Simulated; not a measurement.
# Pt3Pb: pressure against volume

Pt3Pb, Pm-3m, a = 4.093 Å. The structure is a COD entry; whether it is the stable form wasn't checked. The program: r2SCAN, PAW, 500 eV, Γ-centred 10×10×10 mesh on 4 atoms, Gaussian smearing 0.10 eV; no spin polarisation. Symmetry fixes shape and atoms, so the cell is only scaled; pressure is positive in compression.

```tsv
V (Å³/atom)	P (GPa)
16.118	?
16.632	6.32
17.146	-0.04
17.661	-5.25
18.175	-9.50
```

**Question.** Take V0 = 17.146 Å³/atom, count pressures from its P0 = -0.04 GPa, fit the third-order Birch–Murnaghan form to the other rows, and predict the missing pressure.

**Answer.** With the Eulerian strain f = ½[(V0/V)^(2/3) − 1] and y = (P − P0)/[3f(1 + 2f)^(5/2)], the form is the line y = B0 + 1.5 B0 (B0′ − 4) f. Rows (f, y): 0.01025, 196.6; -0.00977, 186.7; -0.01905, 182.4. Means f = -0.006190, y = 188.57; Σ(Δf)² = 0.0004485, ΣΔfΔy = 0.2181; the slope is their ratio. y = 191.6 + 486.2 f GPa, so B0 = 191.6 GPa and B0′ = 4 + 2 × (486.2)/(3 × 191.6) = 5.69. At V = 16.118, f = 0.02104, y = 201.83 and P = 14.08 GPa. The run gave 14.06 GPa, so the fit is 0.02 GPa too high, a small miss on the scale of the series. The form still works here, 33 % of the fitted range beyond its end.

Spin–orbit coupling is left out, which can shift energies with elements as heavy as these.

Cost: 5 runs of about 3.4 core-minutes in all, on Arm Neoverse V1 (shared hosts).